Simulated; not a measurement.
## Fixed-spin-moment curve of EuSi (Cmcm)

```
CELL_PARAMETERS angstrom
2.30182 -5.54670 0.00000
2.30182 5.54670 0.00000
0.00000 0.00000 3.94655
ATOMIC_POSITIONS crystal
Eu 0.14181 0.85819 0.75000
Eu 0.85819 0.14181 0.25000
Si 0.43493 0.56507 0.75000
Si 0.56507 0.43493 0.25000
```

The source of the geometry is a structure from the Materials Project; atoms and cell stay fixed.

The runs share PBE, 7×7×7 k mesh, Fermi–Dirac smearing of 0.05 eV. PAW means the program on its default frozen-core files; LAPW is all-electron LAPW. Site moments are integrated in spheres about the atoms, whose radii differ between the methods. Start moments of the first PAW run (μB): Eu1 7, Eu2 7.

The total moment M of the cell is held by giving each spin its own Fermi level. Half their difference over μB is the field that would hold M, so μB·B = dF/dM. Energies count from each method's free run. The held moment starts on the atoms that carry the free run's moments.

The free PAW run: Site moments (μB): Eu1 6.76, Eu2 6.76, Si3 -0.04, Si4 -0.04. Cell moment 14.23 μB.

```
M (μB/cell)  ΔF PAW (meV/cell)  ΔF LAPW (meV/cell)  B, PAW (T)  largest site moment, PAW (μB)  pressure, PAW (GPa)
      12.81             +334.0              +334.6       -6319                           6.54                 -1.0
      15.66             +483.9                   –      +10740                           6.95                 -0.4
      17.79                  ?                   –           ?                           7.18                  0.8
      21.35            +9353.8             +9355.1      +42451                           7.47                  7.9
```

Task: Fill in "B, PAW (T)" for the row "17.79".

Result: +21655.

Task: Fill in "ΔF PAW (meV/cell)" for the row "17.79".

Result: +2438.8.

Against an unpolarised PAW run, spin polarisation gains 3456.6 meV per atom; the pressure goes from -5.9 to -0.9 GPa.

Separate runs put a uniform field on the spins (g = 2):

| field (T) | M PAW (μB/cell) | M LAPW (μB/cell) |
| --- | --- | --- |
| 500 | 14.261 | 14.262 |
| 1000 | 14.288 | 14.289 |

Without U a semilocal functional puts the f levels too near the Fermi level, which can change moments and the order of magnetic states; site and cell moments are spin moments. Spin–orbit coupling is left out although heavy atoms are present. With open f shells a run can end in a state that isn't the lowest. None of this fixes the real material's magnetic order: only patterns that fit the cell were computed, without spin fluctuations and on one mesh and smearing, with a functional that can overstate moments. Left out because they would open the f shell, whose fillings are many: PAW, total moment held at 4.7 μB; PAW, total moment held at 9.54 μB. Left out because they may lie on a higher state: PAW, total moment held at 0 μB; LAPW, total moment held at 0 μB.

Cost: 13 timed runs behind this (inputs of 4 atoms) took 18 s to 1.8 min of wall time each (median 30 s), on 2 threads of Arm Neoverse V1. Launch command: `dft run input.yaml --threads 2 --pin off --max-ram 6144MiB --backend cpu --events-out ev --progress --plain --runs-dir out`. The hosts were shared, and the program was a development build.
